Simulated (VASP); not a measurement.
# Si2N2O (Cmc2_1) in VASP: Born charges and dielectric tensor with LDA

Aim: the Born charges and dielectric tensor of Si2N2O with LDA.

All numbers are computed with VASP 6.6.1; they aren't measurements. Logs are shortened: lines on timing, memory, paths and dates and some standing lists are left out, and cuts for length are marked.

**1. The crystal as given**

Symmetry: Cmc2_1, No. 36, orthorhombic system. The conventional cell has a = 8.928 Å, b = 5.519 Å, c = 4.867 Å, α = 90.00°, β = 90.00°, γ = 90.00°. Around Si (site symmetry 1) lie 1 O at 1.63 Å and 3 N at 1.73 Å. N (site symmetry 1) has 3 Si at 1.73 Å as nearest neighbours. O (site symmetry m) is surrounded by 2 Si at 1.63 Å.

The cell comes from a database or a generator and needn't be the stable form of this composition.

**2. Born charges and dielectric tensor, LDA**

Input file INCAR:

```
ALGO = Normal ; EDIFF = 1E-8
ENCUT = 600 ; GGA = CA
IBRION = 8 ; ISIF = 2
ISMEAR = 0 ; LASPH = True
LCHARG = False ; LEPSILON = True
LREAL = False ; LWAVE = False
NELM = 60 ; NSW = 1
PREC = Accurate ; SIGMA = 0.02
```

Input file KPOINTS:

```
k-points
0
Gamma
  4 4 4
```

Input file POSCAR:

```
Si2N2O
1.0
    4.4640200000     -2.7596800000      0.0000000000
    4.4640200000      2.7596800000      0.0000000000
    0.0000000000      0.0000000000      4.8669700000
Si N O
4 4 2
Direct
    0.0260900000      0.3274600000      0.2710200000
    0.9739100000      0.6725400000      0.7710200000
    0.3274600000      0.0260900000      0.7710200000
    0.6725400000      0.9739100000      0.2710200000
    0.0944900000      0.3425100000      0.6160400000
    0.9055100000      0.6574900000      0.1160400000
    0.3425100000      0.0944900000      0.1160400000
    0.6574900000      0.9055100000      0.6160400000
    0.7890900000      0.2109100000      0.2186000000
    0.2109100000      0.7890900000      0.7186000000
```

Potentials or basis: VASP PAW LDA potentials, release 64 (Si, N, O).

Launch:

```sh
> cat potpaw_LDA.64/Si/POTCAR potpaw_LDA.64/N/POTCAR potpaw_LDA.64/O/POTCAR > POTCAR
> mpirun -np 1 vasp_std > vasp.out
```

OUTCAR:

```text
EDIFF = 1E-8
   ENCUT = 600
   GGA = CA
   IBRION = 8
   ISIF = 2
   ISMEAR = 0
   LASPH = True
   LEPSILON = True
   LREAL = False
   NELM = 60
   NSW = 1
   PREC = Accurate

 ion  position               nearest neighbor table
   1  0.026  0.327  0.271-   9 1.63   5 1.73   6 1.73   7 1.73   3 2.95   3 2.95   2 2.97   2 2.97
                             4 3.05   4 3.05
   2  0.974  0.673  0.771-  10 1.63   6 1.73   5 1.73   8 1.73   4 2.95   4 2.95   1 2.97   1 2.97
                             3 3.05   3 3.05
   3  0.327  0.026  0.771-  10 1.63   7 1.73   8 1.73   5 1.73   1 2.95   1 2.95   4 2.97   4 2.97
                             2 3.05   2 3.05
   4  0.673  0.974  0.271-   9 1.63   8 1.73   7 1.73   6 1.73   2 2.95   2 2.95   3 2.97   3 2.97
                             1 3.05   1 3.05
   5  0.094  0.343  0.616-   1 1.73   2 1.73   3 1.73
   6  0.906  0.657  0.116-   2 1.73   1 1.73   4 1.73
   7  0.343  0.094  0.116-   3 1.73   4 1.73   1 1.73
   8  0.657  0.906  0.616-   4 1.73   3 1.73   2 1.73
   9  0.789  0.211  0.219-   4 1.63   1 1.63
  10  0.211  0.789  0.719-   2 1.63   3 1.63

  LATTYP: Found a base centered orthorhombic cell.
 ALAT       =     5.5193600000
 B/A-ratio  =     1.6175860969
 C/A-ratio  =     0.8817997014

  Lattice vectors:

 A1 = (  -4.4640200000,  -2.7596800000,   0.0000000000)
 A2 = (   4.4640200000,  -2.7596800000,   0.0000000000)
[... 1076 lines left out ...]
  3Y    -0.414773    1.672510   -2.218293    1.578213    7.220679    0.296439   -0.443190  -33.897535   -1.065936   -1.411846   -1.179784    2.072416    2.208005   11.404867   -4.124387   -0.416868   -1.828660    0.463164   -0.208082    4.608718    1.059089   -5.658547    9.646853    3.326663    1.518254    0.005550   -0.237865    3.248835    2.346803    0.428709
  3Z    -0.458713    2.218991    6.374655   -0.194461    0.295571   -3.002822   -1.840004   -1.072849  -35.785440    0.696987   -2.081800    6.104260   -1.022871   -5.335878    4.874724   -0.476451   -0.004690    0.460171    3.035527    1.079781   14.028949   -3.307418    4.734089    4.946439   -0.303621   -0.154527   -1.209092    3.871024    0.321313    3.208156
  4X     8.368693   -1.591865   -0.204322   -1.025278    0.400816    0.469840    1.672635   -1.421750    0.709446  -38.019500   -0.451857    1.827182   -1.287514    0.541583   -1.025239    2.534164    2.638533    1.295321    4.885902   -4.106420    3.384303    3.995672   -0.305918   -3.057355   19.102187    4.118318   -2.997427   -0.226962    0.178559   -0.401750
  4Y     1.578213    7.220679   -0.296439   -0.414773    1.672510    2.218293   -1.411846   -1.179784   -2.072416   -0.443190  -33.897535    1.065936   -0.416868   -1.828660   -0.463164    2.208005   11.404867    4.124387   -5.658547    9.646853   -3.326663   -0.208082    4.608718   -1.059089    3.248835    2.346803   -0.428709    1.518254    0.005550    0.237865
  4Z     0.194461   -0.295571   -3.002822    0.458713   -2.218991    6.374655   -0.696987    2.081800    6.104260    1.840004    1.072849  -35.785440    0.476451    0.004690    0.460171    1.022871    5.335878    4.874724    3.307418   -4.734089    4.946439   -3.035527   -1.079781   14.028949   -3.871024   -0.321313    3.208156    0.303621    0.154527   -1.209092
  5X     3.986763    0.212373    3.022270    4.877403    5.663982    3.320620    2.543275    2.207902   -1.010343   -1.278151   -0.417501    0.463393  -15.844834  -11.042061   -7.370151   -0.091041    0.702211   -0.507578   -0.535282    0.057470    0.654551   -0.104712   -0.072502    0.011401    1.702937   -0.133090    1.359842    4.743641    2.821215    0.055996
  5Y     0.294964    4.622162   -1.070989    4.095330    9.663576    4.728384    2.651732   11.407048   -5.346558    0.553940   -1.823667    0.016595  -11.040488  -32.816715    2.570003    0.699375    0.751080   -0.878529   -0.057252    1.081914    0.915170    0.071909    6.243179   -0.358466   -0.472926   -0.446109   -0.298495    3.203415    1.317532   -0.277114
  5Z     3.038622   -1.057951   13.996443    3.368170    3.326721    4.980026   -1.278558   -4.122689    4.907369   -1.009568   -0.463701    0.425897   -7.360394    2.570984  -33.473572    0.516669    0.881152    3.642180    0.644474   -0.917140    4.885657   -0.022995   -0.357859   -0.143093    1.514687    0.047964    1.258599    0.588893    0.092520   -0.479505
  6X     4.877403    5.663982   -3.320620    3.986763    0.212373   -3.022270   -1.278151   -0.417501   -0.463393    2.543275    2.207902    1.010343   -0.091041    0.702211    0.507578  -15.844834  -11.042061    7.370151   -0.104712   -0.072502   -0.011401   -0.535282    0.057470   -0.654551    4.743641    2.821215   -0.055996    1.702937   -0.133090   -1.359842
  6Y     4.095330    9.663576   -4.728384    0.294964    4.622162    1.070989    0.553940   -1.823667   -0.016595    2.651732   11.407048    5.346558    0.699375    0.751080    0.878529  -11.040488  -32.816715   -2.570003    0.071909    6.243179    0.358466   -0.057252    1.081914   -0.915170    3.203415    1.317532    0.277114   -0.472926   -0.446109    0.298495
  6Z    -3.368170   -3.326721    4.980026   -3.038622    1.057951   13.996443    1.009568    0.463701    0.425897    1.278558    4.122689    4.907369   -0.516669   -0.881152    3.642180    7.360394   -2.570984  -33.473572    0.022995    0.357859   -0.143093   -0.644474    0.917140    4.885657   -0.588893   -0.092520   -0.479505   -1.514687   -0.047964    1.258599
  7X     2.543275   -2.207902   -1.010343   -1.278151    0.417501    0.463393    3.986763   -0.212373    3.022270    4.877403   -5.663982    3.320620   -0.535282   -0.057470    0.654551   -0.104712    0.072502    0.011401  -15.844834   11.042061   -7.370151   -0.091041   -0.702211   -0.507578    4.743641   -2.821215    0.055996    1.702937    0.133090    1.359842
  7Y    -2.651732   11.407048    5.346558   -0.553940   -1.823667   -0.016595   -0.294964    4.622162    1.070989   -4.095330    9.663576   -4.728384    0.057252    1.081914   -0.915170   -0.071909    6.243179    0.358466   11.040488  -32.816715   -2.570003   -0.699375    0.751080    0.878529   -3.203415    1.317532    0.277114    0.472926   -0.446109    0.298495
  7Z    -1.278558    4.122689    4.907369   -1.009568    0.463701    0.425897    3.038622    1.057951   13.996443    3.368170   -3.326721    4.980026    0.644474    0.917140    4.885657   -0.022995    0.357859   -0.143093   -7.360394   -2.570984  -33.473572    0.516669   -0.881152    3.642180    0.588893   -0.092520   -0.479505    1.514687   -0.047964    1.258599
  8X    -1.278151    0.417501   -0.463393    2.543275   -2.207902    1.010343    4.877403   -5.663982   -3.320620    3.986763   -0.212373   -3.022270   -0.104712    0.072502   -0.011401   -0.535282   -0.057470   -0.654551   -0.091041   -0.702211    0.507578  -15.844834   11.042061    7.370151    1.702937    0.133090   -1.359842    4.743641   -2.821215   -0.055996
  8Y    -0.553940   -1.823667    0.016595   -2.651732   11.407048   -5.346558   -4.095330    9.663576    4.728384   -0.294964    4.622162   -1.070989   -0.071909    6.243179   -0.358466    0.057252    1.081914    0.915170   -0.699375    0.751080   -0.878529   11.040488  -32.816715    2.570003    0.472926   -0.446109   -0.298495   -3.203415    1.317532   -0.277114
  8Z     1.009568   -0.463701    0.425897    1.278558   -4.122689    4.907369   -3.368170    3.326721    4.980026   -3.038622   -1.057951   13.996443    0.022995   -0.357859   -0.143093   -0.644474   -0.917140    4.885657   -0.516669    0.881152    3.642180    7.360394    2.570984  -33.473572   -1.514687    0.047964    1.258599   -0.588893    0.092520   -0.479505
  9X    19.102158   -3.246624    3.871745   -0.229956   -1.522355    0.304809   -0.229956    1.522355   -0.304809   19.102158    3.246624   -3.871745    1.702029   -0.471307    1.512821    4.744618    3.204328   -0.589420    4.744618   -3.204328    0.589420    1.702029    0.471307   -1.512821  -51.108685    0.000000    0.000000    0.470986    0.000000    0.000000
  9Y    -4.072501    2.329587   -0.333350   -0.128907   -0.010268   -0.146992    0.128907   -0.010268   -0.146992    4.072501    2.329587   -0.333350   -0.127493   -0.426688    0.047380    2.826848    1.336890   -0.093051   -2.826848    1.336890   -0.093051    0.127493   -0.426688    0.047380    0.000000   -6.659170    1.213036    0.000000    0.200126   -0.161007
  9Z     2.962374   -0.413680    3.214291   -0.437953   -0.224456   -1.210882    0.437953   -0.224456   -1.210882   -2.962374   -0.413680    3.214291    1.352276   -0.309315    1.257965   -0.062692    0.266636   -0.473434    0.062692    0.266636   -0.473434   -1.352276   -0.309315    1.257965    0.000000    1.206459   -6.091247    0.000000    0.155172    0.515368
 10X    -0.229956   -1.522355   -0.304809   19.102158   -3.246624   -3.871745   19.102158    3.246624    3.871745   -0.229956    1.522355    0.304809    4.744618    3.204328    0.589420    1.702029   -0.471307   -1.512821    1.702029    0.471307    1.512821    4.744618   -3.204328   -0.589420    0.470986    0.000000    0.000000  -51.108685    0.000000    0.000000
 10Y    -0.128907   -0.010268    0.146992   -4.072501    2.329587    0.333350    4.072501    2.329587    0.333350    0.128907   -0.010268    0.146992    2.826848    1.336890    0.093051   -0.127493   -0.426688   -0.047380    0.127493   -0.426688   -0.047380   -2.826848    1.336890    0.093051    0.000000    0.200126    0.161007    0.000000   -6.659170   -1.213036
 10Z     0.437953    0.224456   -1.210882   -2.962374    0.413680    3.214291    2.962374    0.413680    3.214291   -0.437953    0.224456   -1.210882    0.062692   -0.266636   -0.473434   -1.352276    0.309315    1.257965    1.352276    0.309315    1.257965   -0.062692   -0.266636   -0.473434    0.000000   -0.155172    0.515368    0.000000   -1.206459   -6.091247

 Eigenvectors and eigenvalues of the dynamical matrix
   1 f  =   31.259696 THz   196.410466 2PiTHz 1042.711237 cm-1   129.279659 meV
   2 f  =   31.221301 THz   196.169222 2PiTHz 1041.430513 cm-1   129.120869 meV
   3 f  =   28.714702 THz   180.419792 2PiTHz  957.819348 cm-1   118.754411 meV
   4 f  =   28.662853 THz   180.094017 2PiTHz  956.089866 cm-1   118.539982 meV
   5 f  =   28.659924 THz   180.075612 2PiTHz  955.992156 cm-1   118.527868 meV
   6 f  =   27.594269 THz   173.379908 2PiTHz  920.445748 cm-1   114.120677 meV
[... 19 lines left out ...]
  26 f  =    6.653230 THz    41.803476 2PiTHz  221.927859 cm-1    27.515535 meV
  27 f  =    5.678469 THz    35.678875 2PiTHz  189.413348 cm-1    23.484251 meV
  28 f/i=    0.001637 THz     0.010285 2PiTHz    0.054600 cm-1     0.006769 meV
  29 f/i=    0.004334 THz     0.027228 2PiTHz    0.144551 cm-1     0.017922 meV
  30 f/i=    0.008687 THz     0.054581 2PiTHz    0.289761 cm-1     0.035926 meV

 MACROSCOPIC STATIC DIELECTRIC TENSOR IONIC CONTRIBUTION
 ------------------------------------------------------
           2.447364    -0.000000     0.000000
          -0.000000     2.910080     0.000000
           0.000000     0.000000     3.156002
 ------------------------------------------------------

 ELASTIC MODULI CONTR FROM IONIC RELAXATION (kBar)
 Direction    XX          YY          ZZ          XY          YZ          ZX
 --------------------------------------------------------------------------------
 XX       -2083.5760    -73.7921     66.9915     -0.0000     -0.0000     -0.0000
 YY         -73.7921  -1860.5454   -393.8086      0.0000     -0.0000     -0.0000
 ZZ          66.9915   -393.8086  -1666.6705      0.0000     -0.0000     -0.0000
 XY          -0.0000      0.0000     -0.0000   -573.2231     -0.0000      0.0000
 YZ          -0.0000     -0.0000     -0.0000      0.0000   -335.5548     -0.0000
 ZX          -0.0000      0.0000     -0.0000      0.0000     -0.0000   -341.4411
 --------------------------------------------------------------------------------

 PIEZOELECTRIC TENSOR IONIC CONTR  for field in x, y, z        (C/m^2)
          XX          YY          ZZ          XY          YZ          ZX
  --------------------------------------------------------------------------------
  x    -0.00000     0.00000     0.00000     0.00000     0.00000    -0.36028
  y    -0.00000    -0.00000     0.00000     0.00000    -0.55555     0.00000
  z    -0.33575    -0.52513     0.77161     0.00000     0.00000    -0.00000
```

It took 27 min on 1 thread of Intel Xeon 6975P-C (Granite Rapids), shared host; peak memory 0.59 GiB.

Results:

- Band gap on the k mesh: 4.87 eV, direct
- Electronic dielectric tensor (diagonal): 3.17, 3.43, 3.57
- Born charges (mean of the diagonal): Si +3.32; N -2.33; O -1.98 e
- Highest phonon frequency at Γ, LO-TO splitting left out: 1043 cm⁻¹

Phonon frequencies in cm⁻¹ (negative: imaginary):
```tsv
q point	frequencies
(0.000, 0.000, 0.000)	0 0 0 189 222 249 270 317 362 396 419 421 440 476 502 606 633 659 709 710 867 873 889 901 920 956 956 958 1041 1043
```

Electronic dielectric tensor:
```
3.17 0.00 0.00
0.00 3.43 0.00
0.00 0.00 3.57
```

Born effective charge tensors (e):
atom 1, Si
```
 3.29  0.00  0.04
 0.38  3.27 -0.02
-0.11  0.00  3.40
```
atom 2, Si
```
 3.29  0.00 -0.04
 0.38  3.27  0.02
 0.11  0.00  3.40
```
atom 3, Si
```
 3.29  0.00  0.04
-0.38  3.27  0.02
-0.11  0.00  3.40
```
atom 4, Si
```
 3.29  0.00 -0.04
-0.38  3.27 -0.02
 0.11  0.00  3.40
```
atom 5, N
```
-1.56 -0.49 -0.30
-0.53 -2.66  0.09
-0.23  0.13 -2.76
```
atom 6, N
```
-1.56 -0.49  0.30
-0.53 -2.66 -0.09
 0.23 -0.13 -2.76
```
atom 7, N
```
-1.56  0.49 -0.30
 0.53 -2.66 -0.09
-0.23 -0.13 -2.76
```
atom 8, N
```
-1.56  0.49  0.30
 0.53 -2.66  0.09
 0.23  0.13 -2.76
```
atom 9, O
```
-3.45  0.00  0.00
 0.00 -1.22  0.03
 0.00 -0.02 -1.28
```
atom 10, O
```
-3.45  0.00  0.00
 0.00 -1.22 -0.03
 0.00  0.02 -1.28
```

As with any semilocal functional, this LDA gap is likely too small.
